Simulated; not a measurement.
# Li interstitial in SnS2

Computed with an electronic-structure code, DFT PBE, scalar-relativistic, plane waves, PAW. Run with 420 eV cutoff, 1×1×1 k-mesh, Gaussian smearing of 0.01 eV, collinear spin in charge 0 alone.

Host crystal, relaxed:

```yaml
crystal:
  lattice:
    - [3.70312, 0.00000, 0.00000]
    - [-1.85156, 3.20700, 0.00000]
    - [0.00000, 0.00000, 6.82768]
  atoms:
    - { symbol: Sn, position: [0.00000, 0.00000, 0.00000] }
    - { symbol: S, position: [0.33333, 0.66667, 0.21645] }
    - { symbol: S, position: [0.66667, 0.33333, 0.78355] }
```

Supercell of 48 atoms, rows in host cell vectors: -1 -3 1; 3 1 -1; 1 3 1. Atoms relax at the host's cell, keeping the symmetry that the supercell leaves at the site. The cell is small, so energies carry finite-size errors of tenths of an eV. The zone centre alone is far too coarse a mesh for this cell, so the numbers show that error and aren't the defect's converged properties. The host's Kohn–Sham gap is 1.53 eV.

Defect: Li interstitial, charge +1.

Command:

```bash
dft run input.yaml --threads 4 --pin off --max-ram 8192MiB --backend cpu --events-out ev --progress --plain --runs-dir out
```

The input:

```yaml
crystal:
  lattice:
    - [1.8515624568, -9.6210007457, 6.8276761257]
    - [9.2578122841, 3.2070002486, -6.8276761257]
    - [-1.8515624568, 9.6210007457, 6.8276761257]
  atoms:
    - { symbol: Sn, position: [0.7516105676, 0.1274678045, 0.3750246167] }
    - { symbol: Sn, position: [-0.0074275234, -0.0010898988, -0.0063376246] }
    - { symbol: Sn, position: [0.5074275234, 0.0010898988, 0.5063376246] }
    - { symbol: Sn, position: [0.4993017389, 0.4984512046, 0.0008505343] }
    - { symbol: Sn, position: [0.2508272597, 0.3752162308, 0.1272849854] }
    - { symbol: Sn, position: [0.7516105676, 0.3765859508, 0.6241427631] }
    - { symbol: Sn, position: [0.0019415701, 0.2519588311, 0.2515013065] }
    - { symbol: Sn, position: [0.4980584299, 0.2495597364, 0.750017261] }
    - { symbol: Sn, position: [0.2508272597, 0.1235422743, 0.8756110288] }
    - { symbol: Sn, position: [0.7483894324, 0.8725321955, 0.1249753833] }
    - { symbol: Sn, position: [0.4980584299, 0.7480411689, 0.2484986935] }
    - { symbol: Sn, position: [0.2491727403, 0.6247837692, 0.3727150146] }
    - { symbol: Sn, position: [0.7483894324, 0.6234140492, 0.8758572369] }
    - { symbol: Sn, position: [0.0006982611, 0.5015487954, 0.4991494657] }
    - { symbol: Sn, position: [0.2491727403, 0.8764577257, 0.6243889712] }
    - { symbol: Sn, position: [0.0019415701, 0.7504402636, 0.749982739] }
    - { symbol: S, position: [0.7772679632, 0.1676182448, 0.6096497184] }
    - { symbol: S, position: [0.0275167508, 0.0408188132, 0.2310587331] }
    - { symbol: S, position: [0.525847018, 0.0433136579, 0.7351193905] }
    - { symbol: S, position: [0.5256239641, 0.5418076831, 0.2342293645] }
    - { symbol: S, position: [0.2743842324, 0.4158892535, 0.3597828303] }
    - { symbol: S, position: [0.770557261, 0.4124120217, 0.8553995482] }
    - { symbol: S, position: [0.0273322044, 0.2942683256, 0.4837907612] }
    - { symbol: S, position: [0.5256239641, 0.2913945996, 0.983816281] }
    - { symbol: S, position: [0.2691935124, 0.1596096319, 0.1095838805] }
    - { symbol: S, position: [0.770557261, 0.9151577128, 0.3581452393] }
    - { symbol: S, position: [0.525847018, 0.7907276274, 0.48253336] }
    - { symbol: S, position: [0.2741282321, 0.6682021263, 0.6059261058] }
    - { symbol: S, position: [0.7729903231, 0.6637029258, 0.1092873973] }
    - { symbol: S, position: [0.0273322044, 0.5435414432, 0.7330638788] }
    - { symbol: S, position: [0.2743842324, 0.9146014021, 0.8584949788] }
    - { symbol: S, position: [0.0275167508, 0.7964580177, 0.9866979376] }
    - { symbol: S, position: [0.2258717679, 0.3317978737, 0.8940738942] }
    - { symbol: S, position: [0.4724832492, 0.2035419823, 0.5133020624] }
    - { symbol: S, position: [0.974152982, 0.2092723726, 0.01746664] }
    - { symbol: S, position: [0.9743760359, 0.7086054004, 0.516183719] }
    - { symbol: S, position: [0.729442739, 0.5875879783, 0.6446004518] }
    - { symbol: S, position: [0.2256157676, 0.5841107465, 0.1402171697] }
    - { symbol: S, position: [0.4726677956, 0.4564585568, 0.7669361212] }
    - { symbol: S, position: [0.9743760359, 0.4581923169, 0.2657706355] }
    - { symbol: S, position: [0.7270096769, 0.3362970742, 0.3907126027] }
    - { symbol: S, position: [0.2256157676, 0.0853985979, 0.6415050212] }
    - { symbol: S, position: [0.974152982, 0.9566863421, 0.7648806095] }
    - { symbol: S, position: [0.7227320368, 0.8323817552, 0.8903502816] }
    - { symbol: S, position: [0.2308064876, 0.8403903681, 0.3904161195] }
    - { symbol: S, position: [0.4726677956, 0.7057316744, 0.0162092388] }
    - { symbol: S, position: [0.729442739, 0.0848422872, 0.1418547607] }
    - { symbol: S, position: [0.4724832492, 0.9591811868, 0.2689412669] }
    - { symbol: Li, position: [0.25, 0.0, 0.25] }
  host:
    lattice:
      - [3.7031249136, 0.0, 0.0]
      - [-1.8515624568, 3.2070002486, 0.0]
      - [0.0, 0.0, 6.8276761257]
    atoms:
      - { symbol: Sn, position: [0.0, 0.0, 0.0] }
      - { symbol: S, position: [0.3333333333, 0.6666666667, 0.2164499894] }
      - { symbol: S, position: [0.6666666667, 0.3333333333, 0.7835500106] }
total_charge: 1
basis:
  ecutwfc: 420
  xc_grid: 2
kpoints:
  mp_grid: { grid: [1, 1, 1], shift: [0.0, 0.0, 0.0] }
hamiltonian:
  xc: pbe
scf:
  occupations: { method: gaussian, width: 0.01 }
output:
  forces: true
  stress: false
  eigenvalues: true
  charged_corrections:
    defect_position: [0.25, 0.0, 0.25]
    epsilon: [[16.679, 0.0, 0.0], [0.0, 16.679, 0.0], [0.0, 0.0, 3.6595]]
relax:
  adjacent_minimum: "off"
  f_tol: 0.025
  max_steps: 45
```

From the output:

```
Warning: RAYON_NUM_THREADS=4 ignored (pool sized by the plan → 4); use --threads N
Crystal: 49 atoms, lattice volume = 1297.359 Å³
Basis set: ecut = 420 eV, 25367 PW (Γ), exchange–correlation on 160×160×160 points (8 copies of the dense FFT grid, shifted against one another)
Bands: 258, of which v1, the nominal top of the filled ones, is band 209 counted from 1 (208 counted from 0)
Symmetry: 4 space group operations
Space group: C2/m (ITA 12), of the structure as read, at distance tolerance 1.1e-4 Å
k-points: 1
relax step   1: F+E_penalty+E_count = -125483.10866001 eV  Δ(F+E_penalty+E_count) = +0.000e0 eV  max|allowed force component| = 1.765e-1 eV/Å  Δτ_max = 0.0000 Å
relax step   2: F+E_penalty+E_count = -125483.09183382 eV  Δ(F+E_penalty+E_count) = +1.683e-2 eV  max|allowed force component| = 2.125e-1 eV/Å  Δτ_max = 0.0513 Å
relax step   3: F+E_penalty+E_count = -125483.16091662 eV  Δ(F+E_penalty+E_count) = -5.226e-2 eV  max|allowed force component| = 4.608e-2 eV/Å  Δτ_max = 0.0257 Å
relax step   4: F+E_penalty+E_count = -125483.16141877 eV  Δ(F+E_penalty+E_count) = -5.021e-4 eV  max|allowed force component| = 6.298e-2 eV/Å  Δτ_max = 0.0113 Å
relax step   5: F+E_penalty+E_count = -125483.16363191 eV  Δ(F+E_penalty+E_count) = -2.213e-3 eV  max|allowed force component| = 4.972e-3 eV/Å  Δτ_max = 0.0069 Å
SCF converged after 7 iterations
Free energy (F): -125483.163632 eV
E sigma→0 (E₀):  -125483.163632 eV
Fermi energy:    4.993918 eV
```

The relaxation gained 0.05 eV in 5 steps. The run took 21 s on 4 threads of Intel(R) Xeon(R) 6975P-C (Granite Rapids), on a shared host, peak memory 1.5 GiB.